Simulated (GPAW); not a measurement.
TiNi:

```xyz
2
Lattice="2.9881 0.0000 0.0000 0.0000 2.9881 0.0000 0.0000 0.0000 2.9881" Properties=species:S:1:pos:R:3 pbc="T T T"
Ni    0.0000    0.0000    0.0000
Ti    1.4940    1.4940    1.4940
```

The cell comes from a database or a generator and needn't be the stable form of this composition.

```yaml
Program: GPAW 26.7.0
Task: relaxation of cell and atoms
Functional: revPBE
Dispersion: D3(BJ)
Potentials_or_basis: the program's PAW data sets (release 1.2.1) made for this functional
Cutoff: 600 eV
Basis: pw
k_mesh: 9 × 9 × 9
Occupations: fermi-dirac, width 0.05 eV
Spin: collinear spin, ferromagnetic start
Starting_moments: "[1.0, 1.0] μB"
```

At the start: pressure -5.9 GPa; volume 13.34 Å³/atom.

Problem. Where does the relaxation end?

Solution. Over 3 steps the energy falls by 7.0 meV/atom and the volume is 12.87 Å³/atom (-3.5 %); space group Pm-3m (No. 221, to 0.05 Å); moment 0.00 μB per cell.

The path:
| step | energy change (eV) | largest force (eV/Å) | pressure (GPa) | volume (Å³) |
| --- | --- | --- | --- | --- |
| 1 | 0.0000 | 0.0000 | -5.86 | 26.68 |
| 2 | -0.0079 | 0.0000 | -4.20 | 26.40 |
| 3 | -0.0140 | 0.0000 | 0.21 | 25.74 |

Final structure:
```xyz
2
Lattice="2.9525 0.0000 0.0000 0.0000 2.9525 0.0000 0.0000 0.0000 2.9525" Properties=species:S:1:pos:R:3 pbc="T T T"
Ni    0.0000    0.0000    0.0000
Ti    1.4762    1.4762    1.4762
```

Caveat: each step starts from the last one's moments, so a moment once lost doesn't come back; the stock nickel data set gives pressures a few GPa off other programs; the real-space grid changes only in steps as the cell moves; pairwise dispersion overbinds metals, which lowers pressure and volume.

The revPBE+D3(BJ) cell relaxation behind this (2 atoms in its input) took 2.3 min of wall time on one thread of Arm Neoverse V1. The host was shared with other jobs, which can slow a run.
